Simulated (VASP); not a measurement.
# BP (P2_1) in VASP: further runs, part 2 of 2

VASP 6.6.1. Earlier steps stand in the parts before.

**3. Single point, PBEsol (mode 4 frozen in at -0.107 Å, strain +e along z and -e/2 along x and y -0.0700)**

Contents of INCAR:

```
ALGO = Fast ; EDIFF = 1E-7
ENCUT = 520 ; GGA = PS
ISIF = 2 ; ISMEAR = 0
LASPH = True ; LCHARG = False
LREAL = False ; LWAVE = False
NBANDS = 16 ; NELM = 100
PREC = Accurate ; SIGMA = 0.05
```

Contents of KPOINTS:

```
k-points
0
Gamma
  12 12 6
```

Contents of POSCAR:

```
BP
1.0
    3.2902097129      0.0000000000      0.0000000000
   -1.6451048565      2.8494051951      0.0000000000
    0.0000000000      0.0000000000      4.9057049276
B P
2 2
Direct
    0.6347889644      0.3333333333      0.5004724161
    0.3652110356      0.6666666667      0.0004724161
    0.7003256154      0.3333333333      0.8745275839
    0.2996743846      0.6666666667      0.3745275839
```

Potentials or basis: VASP PAW PBE potentials, release 64 (B, P).

Started as:

```bash
$ cat potpaw_PBE.64/B/POTCAR potpaw_PBE.64/P/POTCAR > POTCAR
$ mpirun -np 1 vasp_std > vasp.out
```

OUTCAR:

```text
EDIFF = 1E-7
   ENCUT = 520
   GGA = PS
   ISIF = 2
   ISMEAR = 0
   LASPH = True
   LREAL = False
   NELM = 100
   PREC = Accurate

 ion  position               nearest neighbor table
   1  0.635  0.333  0.500-   3 1.85   4 1.99   4 2.00   4 2.00
   2  0.365  0.667  0.000-   4 1.85   3 1.99   3 2.00   3 2.00
   3  0.700  0.333  0.875-   1 1.85   2 1.99   2 2.00   2 2.00
   4  0.300  0.667  0.375-   2 1.85   1 1.99   1 2.00   1 2.00

  LATTYP: Found a hexagonal cell.
 ALAT       =     3.2902097129
 C/A-ratio  =     1.4910006825

  Lattice vectors:

 A1 = (   3.2902097129,   0.0000000000,   0.0000000000)
 A2 = (  -1.6451048565,   2.8494051951,   0.0000000000)
 A3 = (   0.0000000000,   0.0000000000,   4.9057049276)

Analysis of symmetry for initial positions (statically):
=====================================================================
 Subroutine PRICEL returns:
 Original cell was already a primitive cell.

 Routine SETGRP: Setting up the symmetry group for a
 hexagonal supercell.

 Subroutine GETGRP returns: Found  2 space group operations
 (whereof  1 operations were pure point group operations)
[... 175 lines left out ...]
 cond. band min:       8.2344595945   @ k =   0.5000   0.5000   0.0000
 fundamental gap:      0.2465380944
 Fermi energy:         8.1111903142

 k-point     1 :       0.0000    0.0000    0.0000
  band No.  band energies     occupation
      1      -8.0924      2.00000
      2      -3.7747      2.00000
      3      -1.6397      2.00000
      4       4.9473      2.00000
      5       5.0913      2.00000
      6       7.5285      2.00000
[... 433 lines left out ...]
      3      -1.0954      2.00000
      4       2.0874      2.00000
      5       3.5150      2.00000
      6       5.4244      2.00000
[... 8 lines left out ...]
     15      15.6495      0.00000
     16      16.1217      0.00000

 [... further k-points ...]

------------------------ aborting loop because EDIFF is reached ----------------------------------------

  FORCE on cell =-STRESS in cart. coord.  units (eV):
  Direction    XX          YY          ZZ          XY          YZ          ZX
  --------------------------------------------------------------------------------------
  -------------------------------------------------------------------------------------
  Total       -4.2903544     -4.1453193     11.3531751      0.1004033      0.0000000      0.0000000
  in kB     -149.4598493   -144.4073689    395.5020194      3.4976725      0.0000000      0.0000000
  external PRESSURE =      33.8782671 kB  Pullay stress =       0.0000000 kB

 VOLUME and BASIS-vectors are now :
 -----------------------------------------------------------------------------
  energy-cutoff  :      520.00
  volume of cell :       45.99
      direct lattice vectors                 reciprocal lattice vectors
     3.290209713  0.000000000  0.000000000     0.303931994  0.175475219  0.000000000
    -1.645104856  2.849405195  0.000000000     0.000000000  0.350950438  0.000000000
     0.000000000  0.000000000  4.905704928     0.000000000  0.000000000  0.203844303

 POSITION                                       TOTAL-FORCE (eV/Angst)
 -----------------------------------------------------------------------------------
      1.54022      0.94980      2.45517         0.010308     -0.019837     -1.231017
      0.10488      1.89960      0.00232        -0.010308      0.019837     -1.231017
      1.75585      0.94980      4.29017        -0.382433     -0.037157      1.231017
     -0.11075      1.89960      1.83732         0.382433      0.037157      1.231017
 -----------------------------------------------------------------------------------
    total drift:                               -0.000000     -0.000000     -0.000267

  FREE ENERGIE OF THE ION-ELECTRON SYSTEM (eV)
  ---------------------------------------------------
  free  energy   TOTEN  =       -26.7072252645 eV

  energy  without entropy=      -26.7072251148  energy(sigma->0) =      -26.70722519
```

OSZICAR:

```text
N       E                     dE             d eps       ncg     rms          rms(c)
DAV:   1     0.315095893022E+02    0.31510E+02   -0.69394E+03  9472   0.887E+02
DAV:   2    -0.260248295938E+02   -0.57534E+02   -0.52588E+02 13040   0.157E+02
DAV:   3    -0.282348902780E+02   -0.22101E+01   -0.21966E+01 13056   0.287E+01
DAV:   4    -0.282507201724E+02   -0.15830E-01   -0.15828E-01 11480   0.287E+00
DAV:   5    -0.282509053774E+02   -0.18521E-03   -0.18519E-03 13120   0.300E-01    0.103E+01
RMM:   6    -0.269385290750E+02    0.13124E+01   -0.11431E+00  9567   0.527E+00    0.543E+00
RMM:   7    -0.267258967351E+02    0.21263E+00   -0.57097E-01 10111   0.373E+00    0.165E+00
RMM:   8    -0.267072258719E+02    0.18671E-01   -0.58269E-02 10729   0.159E+00    0.222E-01
RMM:   9    -0.267071815927E+02    0.44279E-04   -0.88777E-03 11628   0.595E-01    0.108E-01
RMM:  10    -0.267071912692E+02   -0.96765E-05   -0.13131E-03 11403   0.252E-01    0.626E-02
RMM:  11    -0.267072226756E+02   -0.31406E-04   -0.28771E-04 11709   0.113E-01    0.403E-02
RMM:  12    -0.267072278699E+02   -0.51943E-05   -0.53898E-05 11263   0.481E-02    0.287E-02
RMM:  13    -0.267072247611E+02    0.31088E-05   -0.22320E-05 11882   0.270E-02    0.334E-03
RMM:  14    -0.267072251618E+02   -0.40069E-06   -0.40440E-06 12188   0.124E-02    0.499E-03
RMM:  15    -0.267072253051E+02   -0.14326E-06   -0.92761E-07 11361   0.584E-03    0.154E-03
RMM:  16    -0.267072252645E+02    0.40560E-07   -0.19091E-07  8063   0.290E-03
   1 F= -.26707225E+02 E0= -.26707225E+02  d E =-.149701E-06
```

It took 73 s on 1 thread of Intel Xeon 6975P-C (Granite Rapids), shared host; peak memory 0.29 GiB.

What came out:

| Property | Result |
| --- | --- |
| Free energy | -26.7072 eV |
| Pressure | 3.4 GPa |
| Largest force | 1.290 eV/Å |
| Band gap on the k mesh | 0.25 eV, indirect (least direct gap 1.65 eV) |

Forces in eV/Å, atoms in the order of the input:
```
B    0.010 -0.020 -1.231
B   -0.010  0.020 -1.231
P   -0.382 -0.037  1.231
P    0.382  0.037  1.231
```

Stress tensor (GPa, compression positive):
```
-14.95   0.35   0.00
  0.35 -14.44   0.00
  0.00   0.00  39.55
```

Caveat: the PAW data sets were made with another functional, which shifts forces and pressure a little. A k mesh can miss the band edges.

**4. Single point, PBEsol (mode 4 frozen in at -0.107 Å, strain +e along z and -e/2 along x and y +0.0350)**

Contents of INCAR:

```
PREC = Accurate
ENCUT = 520
EDIFF = 1E-7
ISMEAR = 0
SIGMA = 0.05
LREAL = F
LASPH = T
NELM = 100
ALGO = Fast
ISIF = 2
LWAVE = F
LCHARG = F
GGA = PS
NBANDS = 16
```

Contents of KPOINTS:

```
Automatic mesh
0
Gamma
  12 12 6
```

Contents of POSCAR:

```
BP
1.0
    3.1233150173      0.0000000000      0.0000000000
   -1.5616575087      2.7048701490      0.0000000000
    0.0000000000      0.0000000000      5.4595748388
B P
2 2
Direct
    0.6347889644      0.3333333333      0.5004724161
    0.3652110356      0.6666666667      0.0004724161
    0.7003256154      0.3333333333      0.8745275839
    0.2996743846      0.6666666667      0.3745275839
```

Started as:

```bash
$ cat potpaw_PBE.64/B/POTCAR potpaw_PBE.64/P/POTCAR > POTCAR
$ mpirun -np 1 vasp_std > vasp.out
```

Run time: 79 s. Hardware: 1 thread of Intel Xeon 6975P-C (Granite Rapids), shared host; peak memory 0.29 GiB.

The run converged. Its results:

```
Free energy            : -27.1113 eV
Pressure               : 0.7 GPa
Largest force          : 0.667 eV/Å
Band gap on the k mesh : 0.69 eV, indirect (least direct gap 2.07 eV)
```

Forces on the atoms (eV/Å):
```
B    0.214 -0.009  0.356
B   -0.214  0.009  0.356
P   -0.564 -0.012 -0.356
P    0.564  0.012 -0.356
```

Stress tensor (GPa, compression positive):
```
  8.09   0.39   0.00
  0.39   8.76   0.00
  0.00   0.00 -14.89
```

Levels at points of the mesh, in eV from the valence-band top:
```tsv
k point	band 6	band 7	band 8	band 9	band 10	band 11
(0.00, 0.00, 0.00)	-0.58	-0.17	0.00	2.07	3.04	3.24
(0.50, 0.00, 0.00)	-4.40	-4.16	-2.25	1.45	3.15	4.70
(0.00, 0.50, 0.00)	-4.22	-4.13	-2.34	1.51	3.43	4.55
(0.50, 0.50, 0.00)	-4.19	-4.07	-2.29	1.37	3.62	4.14
(0.00, 0.00, 0.50)	-1.12	-1.02	-1.02	4.07	4.07	4.29
(0.50, 0.00, 0.50)	-3.57	-3.30	-3.30	1.81	1.81	2.42
(0.00, 0.50, 0.50)	-3.72	-3.23	-3.23	1.94	1.94	2.37
(0.50, 0.50, 0.50)	-3.66	-3.36	-3.36	1.91	1.91	2.42
```

Caveat: the PAW data sets were made with another functional, which shifts forces and pressure a little.

**5. Summary**

```csv
cell,further INCAR settings,gap on the mesh (eV),pressure (GPa),largest force (eV/Å)
"mode 4 frozen in at -0.214 Å, strain +e along z and -e/2 along x and y +0.0700",ALGO = Fast; EDIFF = 1e-06; NBANDS = 16,0.44,2.8,1.21
"mode 4 frozen in at -0.107 Å, strain +e along z and -e/2 along x and y -0.0700",ALGO = Fast; EDIFF = 1e-07; NBANDS = 16,0.25,3.4,1.29
"mode 4 frozen in at -0.107 Å, strain +e along z and -e/2 along x and y +0.0350",ALGO = Fast; EDIFF = 1e-07; NBANDS = 16,0.69,0.7,0.67
```

Alike in all rows: task single point; level PBEsol; potentials or basis VASP PAW PBE potentials, release 64 (B, P); no spin polarisation; k mesh 12 × 12 × 6; cutoff (eV) 520; smearing gaussian 0.05 eV.

Caveats: the PAW data sets were made with another functional, which shifts forces and pressure a little.

Absolute energies hang on the potentials; compare differences alone.
